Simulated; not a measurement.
## ThTeO: levels along high-symmetry lines

```
CELL_PARAMETERS angstrom
4.11800 0.00000 0.00000
0.00000 4.11800 0.00000
0.00000 0.00000 7.54900
ATOMIC_POSITIONS crystal
Th 0.00000 0.50000 0.18000
Th 0.50000 0.00000 0.82000
Te 0.00000 0.50000 0.63000
Te 0.50000 0.00000 0.37000
O 0.00000 0.00000 0.00000
O 0.50000 0.50000 0.00000
```

Atom numbers follow the list: Th1, Th2, Te3, Te4, O5, O6.

The cell comes from COD entry 9009187, which wasn't checked; take it as a given geometry. It differs from other determinations.

Spin–orbit coupling is left out, though it moves levels of the heavy atoms by tenths of an eV or more.

Theory: DFT, PBE, all-electron LAPW, scalar-relativistic.

Sampling and basis: a Γ-centred 6×6×3 k mesh, Fermi–Dirac smearing of 0.01 eV, basis error target 1 meV/atom, no spin polarisation.

Points in fractions of the reciprocal vectors of this cell: Γ (0, 0, 0), X (0, 0.5, 0), M (0.5, 0.5, 0), Z (0, 0, 0.5), R (0, 0.5, 0.5), A (0.5, 0.5, 0.5). The path joins them by straight lines in the order Γ–X–M–Γ–Z–R–A–Z–X; legs that retrace an earlier one aren't tabulated. Energies are in eV from the Fermi level.

**Question.** Metal or insulator at this level of theory?

**Answer.** No gap opens: metallic or semimetallic.

**Question.** Tabulate bands 70 to 77, counted from the lowest band of the run, along the path.

**Answer.** 
| k (1/Å) | point | band 70 | band 71 | band 72 | band 73 | band 74 | band 75 | band 76 | band 77 |
| --- | --- | --- | --- | --- | --- | --- | --- | --- | --- |
| 0.00 | Γ | -2.39 | -2.39 | -0.73 | -0.02 | 0.00 | 0.00 | 1.06 | 1.65 |
| 0.19 |  | -2.75 | -2.41 | -0.72 | -0.65 | -0.30 | 0.38 | 1.31 | 1.53 |
| 0.38 |  | -3.11 | -2.43 | -1.75 | -0.91 | -0.80 | 1.02 | 1.53 | 1.63 |
| 0.57 |  | -3.25 | -2.33 | -1.83 | -1.53 | -1.15 | 1.28 | 1.44 | 1.96 |
| 0.76 | X | -3.39 | -2.03 | -2.03 | -1.49 | -1.49 | 1.37 | 1.37 | 2.14 |
| 0.95 |  | -3.62 | -2.05 | -2.05 | -1.47 | -1.47 | 1.49 | 1.49 | 1.96 |
| 1.14 |  | -3.93 | -2.28 | -2.28 | -1.51 | -1.51 | 1.73 | 1.73 | 1.83 |
| 1.34 |  | -3.84 | -2.58 | -2.58 | -1.74 | -1.74 | 1.73 | 1.73 | 1.98 |
| 1.53 | M | -3.93 | -2.70 | -2.70 | -1.91 | -1.91 | 1.71 | 1.71 | 2.08 |
| 1.80 |  | -3.70 | -2.69 | -2.24 | -1.70 | -1.56 | 1.74 | 1.77 | 1.88 |
| 2.07 |  | -3.49 | -2.43 | -2.09 | -1.22 | -1.21 | 1.51 | 1.73 | 1.89 |
| 2.33 |  | -2.86 | -2.54 | -1.23 | -0.68 | -0.53 | 0.65 | 1.57 | 1.61 |
| 2.60 | Γ | -2.39 | -2.39 | -0.73 | -0.02 | 0.00 | 0.00 | 1.06 | 1.65 |
| 2.71 |  | -2.35 | -2.35 | -0.84 | -0.06 | -0.06 | 0.02 | 1.02 | 1.68 |
| 2.81 |  | -2.24 | -2.24 | -1.13 | -0.21 | -0.21 | 0.13 | 0.90 | 1.79 |
| 2.92 |  | -2.13 | -2.13 | -1.51 | -0.36 | -0.36 | 0.29 | 0.73 | 1.85 |
| 3.02 | Z | -2.08 | -2.08 | -1.73 | -0.42 | -0.42 | 0.43 | 0.59 | 1.86 |
| 3.21 |  | -2.80 | -2.07 | -0.99 | -0.80 | -0.69 | 0.79 | 0.94 | 1.89 |
| 3.40 |  | -3.35 | -2.05 | -1.21 | -1.18 | -0.64 | 1.29 | 1.47 | 1.86 |
| 3.59 |  | -3.33 | -2.01 | -1.66 | -1.36 | -0.91 | 1.45 | 1.53 | 1.90 |
| 3.78 | R | -3.36 | -1.91 | -1.91 | -1.33 | -1.33 | 1.51 | 1.51 | 2.04 |
| 3.97 |  | -3.37 | -2.11 | -2.11 | -1.50 | -1.50 | 1.64 | 1.64 | 1.92 |
| 4.17 |  | -3.59 | -2.28 | -2.28 | -1.77 | -1.77 | 1.87 | 1.87 | 1.89 |
| 4.36 |  | -3.74 | -2.16 | -2.16 | -1.88 | -1.88 | 1.89 | 1.89 | 2.00 |
| 4.55 | A | -3.84 | -2.12 | -2.12 | -1.89 | -1.89 | 1.88 | 1.88 | 2.04 |
| 4.82 |  | -3.48 | -2.33 | -2.26 | -1.81 | -1.66 | 1.88 | 1.89 | 1.97 |
| 5.09 |  | -3.18 | -2.96 | -1.72 | -1.30 | -1.03 | 1.72 | 1.85 | 1.90 |
| 5.36 |  | -3.00 | -2.57 | -0.98 | -0.86 | -0.62 | 1.08 | 1.18 | 1.83 |
| 5.63 | Z | -2.08 | -2.08 | -1.73 | -0.42 | -0.42 | 0.43 | 0.59 | 1.86 |
| 5.84 |  | -2.66 | -2.13 | -1.10 | -0.66 | -0.62 | 0.67 | 1.06 | 1.89 |
| 6.06 |  | -3.09 | -2.26 | -1.50 | -1.03 | -0.67 | 1.15 | 1.49 | 1.77 |
| 6.28 |  | -3.26 | -2.30 | -1.75 | -1.54 | -1.10 | 1.31 | 1.46 | 1.97 |
| 6.49 | X | -3.39 | -2.03 | -2.03 | -1.49 | -1.49 | 1.37 | 1.37 | 2.14 |

Cost: the run behind this (6 atoms in its input) took 81 s (wall time) on 2 threads (processor not recorded). The program was a development build.
